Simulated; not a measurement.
Bicrystals of relaxed bulk LiF (Fm-3m, 8.41 Å³/atom, gap on the mesh 8.84 eV): one grain is mirrored in the boundary plane and shifted (fractions of the plane's cell), where said the two species change places in it, close atoms are joined, tilt boundaries are opened by 0.15 Å, then atoms and the cell's height are relaxed. Energies are the mean of the cell's two boundaries over the bulk on a matched mesh; other shifts may lie lower.

Theory: DFT PBE, scalar-relativistic, plane waves, PAW.

Plane waves to 420 eV, a k mesh through Γ of 9×9×1 on the computed 24-atom cell and Gaussian smearing (0.05 eV); no spin polarisation.

Start (Σ3 (111), mirror on a plane, shift [0, 0]):

```yaml
crystal:
  lattice:
    - [2.87585, 0.00000, 0.00000]
    - [-1.43793, 2.49056, 0.00000]
    - [0.00000, 0.00000, 28.17747]
  atoms:
    - { symbol: Li, position: [0.00000, 0.00000, 0.00000] }
    - { symbol: F, position: [0.00000, 0.00000, 0.12500] }
    - { symbol: Li, position: [0.33333, 0.66667, 0.08333] }
    - { symbol: F, position: [0.66667, 0.33333, 0.04167] }
    - { symbol: Li, position: [0.66667, 0.33333, 0.16667] }
    - { symbol: F, position: [0.33333, 0.66667, 0.20833] }
    - { symbol: Li, position: [0.00000, 0.00000, 0.25000] }
    - { symbol: F, position: [0.00000, 0.00000, 0.37500] }
    - { symbol: Li, position: [0.33333, 0.66667, 0.33333] }
    - { symbol: F, position: [0.66667, 0.33333, 0.29167] }
    - { symbol: Li, position: [0.66667, 0.33333, 0.41667] }
    - { symbol: F, position: [0.33333, 0.66667, 0.45833] }
    - { symbol: F, position: [0.00000, 0.00000, 0.87500] }
    - { symbol: Li, position: [0.33333, 0.66667, 0.91667] }
    - { symbol: F, position: [0.66667, 0.33333, 0.95833] }
    - { symbol: Li, position: [0.66667, 0.33333, 0.83333] }
    - { symbol: F, position: [0.33333, 0.66667, 0.79167] }
    - { symbol: Li, position: [0.00000, 0.00000, 0.75000] }
    - { symbol: F, position: [0.00000, 0.00000, 0.62500] }
    - { symbol: Li, position: [0.33333, 0.66667, 0.66667] }
    - { symbol: F, position: [0.66667, 0.33333, 0.70833] }
    - { symbol: Li, position: [0.66667, 0.33333, 0.58333] }
    - { symbol: F, position: [0.33333, 0.66667, 0.54167] }
    - { symbol: Li, position: [0.00000, 0.00000, 0.50000] }
```

Task: Give the relaxed structure and its energy.

Result: The free energy falls by 6 meV/atom.

```
boundary energy (mJ/m²) : 461
excess width (Å)        : 0.19
gap on the mesh (eV)    : 8.41
```

Relaxed structure:
```yaml
crystal:
  lattice:
    - [2.87585, 0.00000, 0.00000]
    - [-1.43793, 2.49056, 0.00000]
    - [0.00000, 0.00000, 28.56739]
  atoms:
    - { symbol: Li, position: [0.00000, 0.00000, 0.00000] }
    - { symbol: F, position: [0.00000, 0.00000, 0.12665] }
    - { symbol: Li, position: [0.33333, 0.66667, 0.08555] }
    - { symbol: F, position: [0.66667, 0.33333, 0.04442] }
    - { symbol: Li, position: [0.66667, 0.33333, 0.16777] }
    - { symbol: F, position: [0.33333, 0.66667, 0.20888] }
    - { symbol: Li, position: [0.00000, 0.00000, 0.25000] }
    - { symbol: F, position: [0.00000, 0.00000, 0.37335] }
    - { symbol: Li, position: [0.33333, 0.66667, 0.33223] }
    - { symbol: F, position: [0.66667, 0.33333, 0.29112] }
    - { symbol: Li, position: [0.66667, 0.33333, 0.41445] }
    - { symbol: F, position: [0.33333, 0.66667, 0.45558] }
    - { symbol: F, position: [0.00000, 0.00000, 0.87335] }
    - { symbol: Li, position: [0.33333, 0.66667, 0.91445] }
    - { symbol: F, position: [0.66667, 0.33333, 0.95558] }
    - { symbol: Li, position: [0.66667, 0.33333, 0.83223] }
    - { symbol: F, position: [0.33333, 0.66667, 0.79112] }
    - { symbol: Li, position: [0.00000, 0.00000, 0.75000] }
    - { symbol: F, position: [0.00000, 0.00000, 0.62665] }
    - { symbol: Li, position: [0.33333, 0.66667, 0.66777] }
    - { symbol: F, position: [0.66667, 0.33333, 0.70888] }
    - { symbol: Li, position: [0.66667, 0.33333, 0.58555] }
    - { symbol: F, position: [0.33333, 0.66667, 0.54442] }
    - { symbol: Li, position: [0.00000, 0.00000, 0.50000] }
```

An odd mesh misses points on the zone edge, so a gap read on it can be too wide.

Time: 77 s on 2 threads of Arm Neoverse V1 (shared host), peak memory 0.61 GiB.